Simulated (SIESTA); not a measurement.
TePd under changes of volume

One of the cells (21.594 Å³/atom); the others are scaled copies at fixed shape and fractional positions:

```
Te Pd
1.0
     4.17960    0.00000    0.00000
    -2.08980    3.61964    0.00000
     0.00000    0.00000    5.70946
Te Pd
2 2
Direct
  0.66667 0.33333 0.75000
  0.33333 0.66667 0.25000
  0.00000 0.00000 0.50000
  0.00000 0.00000 0.00000
```

```yaml
Program: SIESTA 5.4.2
Functional: PBEsol
Potentials_or_basis: PseudoDojo 0.4 standard (PBEsol files)
Basis: DZP (energy shift 0.003 Ry; two zetas on semicore shells)
Grid_cutoff: 800 Ry
Energy_shift: 0.003 Ry
k_mesh: 7 × 7 × 5
Occupations: fermi-dirac, width 0.05 eV
Spin: no spin polarisation
```

```tsv
volume (Å³/atom)	energy over the lowest point (meV/atom)	pressure (GPa)
19.900	47.68	10.7
20.324	24.12	7.2
20.747	?	?
21.594	0.00	-0.6
22.018	4.67	-2.8
22.441	14.62	-4.6
```

Question: What does the run at 20.747 Å³/atom give?

Answer: Energy over the lowest point 9.14 meV/atom; pressure 4.2 GPa.

Worked out: A Birch-Murnaghan fit of order 3 (a polynomial in V^(-2/3)) to the other rows has its minimum at 21.46 Å³/atom with B0 = V·E''(V) = 117 GPa and B' = 4.9 at fixed shape and positions, which overstates the stiffness. It gives 8.95 meV/atom at 20.747 Å³/atom, against the run's 9.14, and -dE/dV = 4.3 GPa, against 4.2.

Energies are extrapolated to zero smearing.

Caveats: the basis of atomic orbitals isn't converged, which shifts pressures, moduli and gaps.

Run times: 6 timed runs behind this (PBEsol single point; inputs of 4 atoms) needed 71 to 78 s of wall time each (median 74 s), on one thread of Arm Neoverse V2. Launch command of the longest: `siesta TePd.fdf > TePd.out 2>&1`. The hosts were shared, so the times are rough.
